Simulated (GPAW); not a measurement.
A run of GPAW 26.7.0 is set up as follows.

run.py

```python
from ase.dft.bandgap import bandgap
from ase.io import read, write
from ase.units import GPa
from gpaw import GPAW, PW

atoms = read('POSCAR')

calc = GPAW(mode=PW(600),
            xc='PBE',
            kpts={'size': (3, 7, 6), 'gamma': True},
            occupations={'name': 'methfessel-paxton', 'order': 0, 'width': 0.011},
            nbands=37,
            convergence={'density': 1e-05, 'energy': 1e-05},
            maxiter=150,
            txt='gpaw.txt')
atoms.calc = calc
energy = atoms.get_potential_energy()
forces = atoms.get_forces()
stress = atoms.get_stress()
calc.write('gs.gpw')
write('result.traj', atoms)
print(f'Energy: {energy:.6f} eV')
print('Forces (eV/A):')
print(forces.round(4))
print('Stress (GPa):', (stress / GPa).round(3))
print('Fermi level:', round(calc.get_fermi_level(), 4), 'eV')
print(f'Gap: {bandgap(calc)[0]:.4f} eV, direct: {bandgap(calc, direct=True)[0]:.4f} eV')
```

File POSCAR:

```
GeSe
1.0
   10.7900000000      0.0000000000      0.0000000000
    0.0000000000      3.8200000000      0.0000000000
    0.0000000000      0.0000000000      4.3800000000
Se Ge
4 4
Direct
    0.1480000000      0.2500000000      0.5030000000
    0.6480000000      0.2500000000      0.9970000000
    0.3520000000      0.7500000000      0.0030000000
    0.8520000000      0.7500000000      0.4970000000
    0.8790000000      0.2500000000      0.1060000000
    0.3790000000      0.2500000000      0.3940000000
    0.6210000000      0.7500000000      0.6060000000
    0.1210000000      0.7500000000      0.8940000000
```

Potentials or basis: GPAW PAW data sets (gpaw-data 1.2.1), pw.

Command:

```console
$ OMP_NUM_THREADS=1 python run.py
```

Question: Estimate the largest force.

Answer: 0.266 eV/Å.

Question: What does it give for the pressure?

Answer: 3.1 GPa.

Question: Estimate the band gap on the k mesh.

Answer: 0.63 eV, indirect (least direct gap 0.72 eV).

Forces on the atoms (eV/Å):
```
Se  -0.262  0.000 -0.041
Se  -0.262  0.000  0.041
Se   0.262  0.000 -0.041
Se   0.262  0.000  0.041
Ge   0.218  0.000 -0.042
Ge   0.218  0.000  0.042
Ge  -0.218  0.000 -0.042
Ge  -0.218  0.000  0.042
```

Caveat: an odd mesh through Γ misses points on the zone boundary, where band edges often lie.

The PBE single point behind this (8 atoms in its input) took 7.4 min on one thread of Arm Neoverse N1. The host was shared, so the time is rough.
